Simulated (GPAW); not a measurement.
Crystal: SrFeO3.

```
Sr Fe O
1.0
     3.82881    0.00000    0.00000
     0.00000    3.82881    0.00000
     0.00000    0.00000    3.82881
Sr Fe O
1 1 3
Direct
  0.00000 0.00000 0.00000
  0.50000 0.50000 0.50000
  0.50000 0.50000 0.00000
  0.50000 0.00000 0.50000
  0.00000 0.50000 0.50000
```

The cell is a database's computed one.

| Property | Result |
| --- | --- |
| Program | GPAW 26.7.0 |
| Task | relaxation of cell and atoms |
| Functional | PBEsol |
| Dispersion | D3 |
| Potentials or basis | PAW data sets generated in the run's folder for this functional |
| Cutoff | 800 eV |
| Basis | pw |
| k mesh | 5 × 5 × 5 |
| Occupations | fermi-dirac, width 0.05 eV |
| Spin | collinear spin, ferromagnetic start |
| Starting moments | [0.0, 3.0, 0.0, 0.0, 0.0] μB |

At the start: pressure -6.6 GPa; volume 11.23 Å³/atom.

Where does the relaxation end?

Over 4 steps the energy falls by 8.6 meV/atom and the volume is 10.80 Å³/atom (-3.8 %); space group Pm-3m (No. 221, to 0.05 Å); moment 3.09 μB per cell.

Step by step:
| step | energy change (eV) | largest force (eV/Å) | pressure (GPa) | volume (Å³) |
| --- | --- | --- | --- | --- |
| 1 | 0.0000 | 0.0000 | -6.64 | 56.13 |
| 2 | -0.0084 | 0.0000 | -6.02 | 55.91 |
| 3 | -0.0426 | 0.0000 | 0.50 | 53.85 |
| 4 | -0.0431 | 0.0000 | -0.03 | 54.00 |

Final structure:
```
Sr Fe O
1.0
     3.77985    0.00000    0.00000
     0.00000    3.77985    0.00000
     0.00000    0.00000    3.77985
Sr Fe O
1 1 3
Cartesian
  0.0000 0.0000 0.0000
  1.8899 1.8899 1.8899
  1.8899 1.8899 0.0000
  1.8899 0.0000 1.8899
  0.0000 1.8899 1.8899
```

Caveat: each step starts from the last one's moments, so a moment once lost doesn't come back; the real-space grid changes only in steps as the cell moves; a cell with one magnetic atom can't hold antiferromagnetic order, which such compounds often take; pairwise dispersion overbinds metals, which lowers pressure and volume.

Cost: the PBEsol+D3 cell relaxation behind this (5 atoms in its input) took 63 s (wall time) on one thread of AMD EPYC 9R45 (Zen 5). The host was shared, so the time is rough.
